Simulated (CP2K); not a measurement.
## GaN under changes of volume

One of the cells (11.444 Å³/atom); the others are scaled copies at fixed shape and fractional positions:

```
Ga N
1.0
     3.18693    0.00000    0.00000
     1.59347    2.75996    0.00000
     1.59347    0.91999    2.60212
Ga N
1 1
Direct
  0.00000 0.00000 0.00000
  0.25000 0.25000 0.25000
```

The cell is a database's computed one.

| Property | Result |
| --- | --- |
| Program | CP2K 2026.2 |
| Functional | PBEsol |
| Potentials or basis | POTENTIAL_UZH Ga GTH-PBE-q13, N GTH-PBE-q5; DZVP-MOLOPT-PBE-GTH basis |
| Density cutoff | 6123 eV |
| k mesh | 10 × 10 × 10 |
| Occupations | fermi-dirac, width 0.05 eV |
| Spin | no spin polarisation |

| volume (Å³/atom) | energy over the lowest point (meV/atom) | pressure (GPa) | gap on the mesh (eV) |
| --- | --- | --- | --- |
| 10.757 | 40.02 | 15.8 | 1.99 |
| 10.986 | 17.84 | 10.6 | 1.86 |
| 11.215 | ? | ? | ? |
| 11.444 | 0.20 | 2.0 | 1.60 |
| 11.673 | 0.00 | -1.7 | 1.47 |
| 11.902 | 4.76 | -4.9 | 1.35 |
| 12.131 | 13.98 | -7.9 | 1.23 |

Problem. What does the run at 11.215 Å³/atom give?

Solution. Energy over the lowest point 5.94 meV/atom; pressure 6.1 GPa; gap on the mesh 1.72 eV.

Worked out: A Birch-Murnaghan fit of order 3 (a polynomial in V^(-2/3)) to the other rows has its minimum at 11.54 Å³/atom with B0 = V·E''(V) = 188 GPa (rough, since the energies scatter). It gives 5.33 meV/atom at 11.215 Å³/atom, against the run's 5.94, and -dE/dV = 6.3 GPa, against 6.1. A straight line through the other rows of the gap, of slope -6.34 eV per unit of ln V (its deformation potential), gives 1.73 eV, against the run's 1.72.

Energies are extrapolated to zero smearing.

Caveats: the potentials were made for another functional, which shifts forces and pressure; the basis of atomic orbitals isn't converged, which shifts pressures, moduli and gaps; the run breaks the cell's symmetry a little (some runs).

Spin-orbit coupling on Ga is left out.

Time and hardware: 7 timed runs behind this (PBEsol single point; inputs of 2 atoms) needed 34 to 55 s of wall time each (median 42 s), on 2 threads of Arm Neoverse V1. Launch command: `OMP_NUM_THREADS=2 cp2k.psmp -i gan_eos.inp -o gan_eos.out`. The hosts were shared with other jobs, which can slow a run.
